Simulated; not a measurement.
## Calculated with an electronic-structure code: MoAs2, vacancy hop by nudged elastic band

Launch command:

```bash
dft run input.yaml --threads 4 --pin off --max-ram 8192MiB --backend cpu --events-out ev --progress --plain --runs-dir out
```

Input:

```yaml
crystal:
  lattice:
    - [0.0, 6.625072, 0.0]
    - [9.101444, -3.312536, 0.0]
    - [-0.753421, 1.656268, -6.752886]
  atoms:
    - { symbol: Mo, position: [0.42367659, 0.19811448, 0.70292293] }
    - { symbol: Mo, position: [0.07753332, 0.30251867, 0.29971166] }
    - { symbol: As, position: [0.08309563, 0.12839771, 0.97501189] }
    - { symbol: As, position: [0.43769856, 0.37388972, 0.02622379] }
    - { symbol: As, position: [0.29853234, 0.4039046, 0.61138858] }
    - { symbol: As, position: [0.20640768, 0.09910025, 0.39484585] }
    - { symbol: Mo, position: [0.41700972, 0.6928549, 0.69867907] }
    - { symbol: Mo, position: [0.07686196, 0.80119581, 0.296328] }
    - { symbol: As, position: [0.08294424, 0.62701659, 0.96958025] }
    - { symbol: As, position: [0.43762658, 0.87315714, 0.03438494] }
    - { symbol: As, position: [0.30001522, 0.89930485, 0.60551347] }
    - { symbol: As, position: [0.20305481, 0.59724989, 0.39252919] }
    - { symbol: Mo, position: [0.9196461, 0.19614147, 0.70317418] }
    - { symbol: Mo, position: [0.57292843, 0.30166429, 0.2994766] }
    - { symbol: As, position: [0.58794688, 0.12678976, 0.96682694] }
    - { symbol: As, position: [0.9414185, 0.37316969, 0.02847986] }
    - { symbol: As, position: [0.79409117, 0.40103407, 0.60784039] }
    - { symbol: As, position: [0.69759617, 0.1027769, 0.39732427] }
    - { symbol: Mo, position: [0.91988956, 0.6987829, 0.70125777] }
    - { symbol: Mo, position: [0.57862682, 0.80151942, 0.29286968] }
    - { symbol: As, position: [0.94090412, 0.87377709, 0.02955034] }
    - { symbol: As, position: [0.79112581, 0.90259917, 0.60371983] }
    - { symbol: As, position: [0.69791483, 0.59831549, 0.39296667] }
kpoints:
  mp_grid: { grid: [2, 2, 2] }
magnetization:
  spin_polarized: false
scf:
  occupations: { method: cold, width: 0.15 }
hamiltonian:
  pseudopotentials: { kind: paw }
  xc: pbe
basis:
  ecutwfc: 420
neb:
  images: 5
  relax_end_points: true
  climbing: true
  f_tol: 0.05
  max_iterations: 40
  order_check: false
  final_atoms:
    - { symbol: Mo, position: [0.42367659, 0.19811448, 0.70292293] }
    - { symbol: Mo, position: [0.07753332, 0.30251867, 0.29971166] }
    - { symbol: As, position: [0.08309563, 0.12839771, 0.97501189] }
    - { symbol: As, position: [0.43769856, 0.37388972, 0.02622379] }
    - { symbol: As, position: [0.29853234, 0.4039046, 0.61138858] }
    - { symbol: As, position: [0.20640768, 0.09910025, 0.39484585] }
    - { symbol: Mo, position: [0.41700972, 0.6928549, 0.69867907] }
    - { symbol: Mo, position: [0.07686196, 0.80119581, 0.296328] }
    - { symbol: As, position: [0.08294424, 0.62701659, 0.96958025] }
    - { symbol: As, position: [0.58249653, 0.62885723, -0.02967774] }
    - { symbol: As, position: [0.30001522, 0.89930485, 0.60551347] }
    - { symbol: As, position: [0.20305481, 0.59724989, 0.39252919] }
    - { symbol: Mo, position: [0.9196461, 0.19614147, 0.70317418] }
    - { symbol: Mo, position: [0.57292843, 0.30166429, 0.2994766] }
    - { symbol: As, position: [0.58794688, 0.12678976, 0.96682694] }
    - { symbol: As, position: [0.9414185, 0.37316969, 0.02847986] }
    - { symbol: As, position: [0.79409117, 0.40103407, 0.60784039] }
    - { symbol: As, position: [0.69759617, 0.1027769, 0.39732427] }
    - { symbol: Mo, position: [0.91988956, 0.6987829, 0.70125777] }
    - { symbol: Mo, position: [0.57862682, 0.80151942, 0.29286968] }
    - { symbol: As, position: [0.94090412, 0.87377709, 0.02955034] }
    - { symbol: As, position: [0.79112581, 0.90259917, 0.60371983] }
    - { symbol: As, position: [0.69791483, 0.59831549, 0.39296667] }
```

Origin of the cell: a database entry, scaled a little.

The cell is 2×2×1 cells of MoAs2 with one As taken out; atom 10 (As) hops into the empty site, 2.77 Å away before the end points are relaxed. All atoms were shaken by about 0.02 Å first.

Output (shortened):

```
SCF iter   1: F=—  HF=-112493.974761 eV  Δρ=6.47e-3  dr2=2.35e-1
SCF iter   2: F=—  HF=-112493.975216 eV  S|Δr|=    0.00e0  Δρ=3.67e-3  dr2=8.37e-2
SCF iter   3: F=—  HF=-112493.973699 eV  S|Δr|=    0.00e0  Δρ=5.67e-4  dr2=4.35e-3
[… 4 lines left out …]
SCF iter   8: F=—  HF=-112493.973183 eV  S|Δr|=    0.00e0  Δρ=6.50e-6  dr2=5.97e-7
SCF iter   9: F=—  HF=-112493.973183 eV  S|Δr|=    0.00e0  Δρ=3.13e-6  dr2=1.14e-7
SCF iter  10: F=-112493.973183 eV  HF=-112493.973183 eV  S|Δr|=    0.00e0  Δρ=1.54e-6  dr2=2.35e-8
NEB iter   1: max|band force component| = 2.499e0 eV/Å  barrier→ = 1.1742 eV  barrier← = 1.1742 eV  Δτ_max = 0.1472 Å  (69 SCF iters)
NEB iter   2: max|band force component| = 6.229e-1 eV/Å  barrier→ = 0.8190 eV  barrier← = 0.8190 eV  Δτ_max = 0.0532 Å  (48 SCF iters)
NEB iter   3: max|band force component| = 1.688e-1 eV/Å  barrier→ = 0.7389 eV  barrier← = 0.7390 eV  CI = image 3  Δτ_max = 0.0154 Å  (40 SCF iters)
NEB iter   4: max|band force component| = 3.343e-2 eV/Å  barrier→ = 0.7291 eV  barrier← = 0.7292 eV  CI = image 3  Δτ_max = 0.0000 Å  (35 SCF iters)
--- NEB band (7 images, 4 band iterations, 192 SCF iterations, 93 more in tests of the images' electronic states and relaxations of end points) ---
  forward barrier  = 0.729140 eV
  backward barrier = 0.729160 eV
  lagrangian_above_aufbau_ev (what the smearing adds, to first order; not taken off the barriers): saddle image +0.004542 eV, end points +0.008053 and +0.008211 eV
  climbing image's point = of an order that was not read
  energies are F+E_penalty+E_count in eV, relative to image 0
  image     s (Å)  Δ vs image 0  max|band force component| (eV/Å)
      0    0.0000      0.000000                                 —
      1    0.4208      0.237337                          1.932e-2
      2    0.8415      0.607953                          2.911e-2
  *   3    1.2621      0.729140                          3.343e-2
      4    1.6822      0.608218                          2.906e-2
      5    2.1024      0.238319                          1.882e-2
      6    2.5227     -0.000020                                 —
```

The converged band:

```json
{"image": "0", "path over all atoms (Å)": "0.00", "ΔF (eV)": "0.000", "As x": "7.77", "y": "0.09", "z (Å)": "-0.19"}
{"image": "1", "path over all atoms (Å)": "0.42", "ΔF (eV)": "0.237", "As x": "7.45", "y": "0.30", "z (Å)": "-0.15"}
{"image": "2", "path over all atoms (Å)": "0.84", "ΔF (eV)": "0.608", "As x": "7.12", "y": "0.56", "z (Å)": "-0.09"}
{"image": "3", "path over all atoms (Å)": "1.26", "ΔF (eV)": "0.729", "As x": "6.83", "y": "0.84", "z (Å)": "0.00"}
{"image": "4", "path over all atoms (Å)": "1.68", "ΔF (eV)": "0.608", "As x": "6.53", "y": "1.13", "z (Å)": "0.09"}
{"image": "5", "path over all atoms (Å)": "2.10", "ΔF (eV)": "0.238", "As x": "6.20", "y": "1.39", "z (Å)": "0.15"}
{"image": "6", "path over all atoms (Å)": "2.52", "ΔF (eV)": "0.000", "As x": "5.89", "y": "1.59", "z (Å)": "0.19"}
```

Highest image (3), forces in eV/Å:

```xyz
23
Lattice="0.000 6.625 0.000 9.101 -3.313 0.000 -0.753 1.656 -6.753" Properties=species:S:1:pos:R:3:forces:R:3 pbc="T T T" image=3
Mo    1.218    3.348   -4.708   -0.018   -0.009   -0.018
Mo    2.549    0.014   -2.029    0.003   -0.002    0.016
As    0.498    1.724   -6.553   -0.017   -0.001    0.000
As    3.476    1.696   -0.217    0.000    0.000   -0.014
As    3.147    1.689   -4.126   -0.009    0.001   -0.009
As    0.593    1.678   -2.640   -0.002   -0.001   -0.012
Mo    5.715    1.692   -4.530    0.000    0.016    0.023
Mo    7.045   -1.636   -2.047   -0.013   -0.006    0.005
As    5.018   -0.006   -6.513   -0.033   -0.022   -0.002
As    6.827    0.845    0.000    0.000    0.000    0.000
As    7.731   -0.004   -4.136   -0.002   -0.027    0.019
As    5.149   -0.022   -2.605    0.005   -0.017   -0.005
Mo    1.249    6.645   -4.723   -0.003    0.002   -0.016
Mo    2.580    3.311   -2.044    0.018    0.009    0.018
As    0.322    4.963   -6.535    0.000    0.000    0.015
As    3.301    4.934   -0.199    0.017    0.001    0.001
As    3.205    4.980   -4.112    0.002    0.001    0.012
As    0.651    4.970   -2.626    0.009   -0.001    0.009
Mo    5.855    4.982   -4.705    0.013    0.006   -0.005
Mo    7.184    1.654   -2.222    0.000   -0.016   -0.023
As    7.881    3.352   -0.239    0.033    0.022    0.002
As    7.750    3.368   -4.147   -0.005    0.017    0.005
As    5.169    3.350   -2.617    0.002    0.027   -0.019
```

Barrier of this path: 0.73 eV forwards, 0.73 eV backwards, after 4 band iterations.

Caveats: no moments, though an odd count or open d shells may carry them; the k mesh is coarse if the cell is a metal; a small cell with a neutral vacancy and no spin, whose shape can make like sites unlike; the cell is held at a rescaled volume, and strain moves barriers; the hop was drawn among near neighbours and need not be the easiest path; few images and a loose tolerance, and neither the top nor the ends were tested for their order.

It ran for 470 s of wall time on 4 CPU thread(s) of a shared host, from the program's own first density.
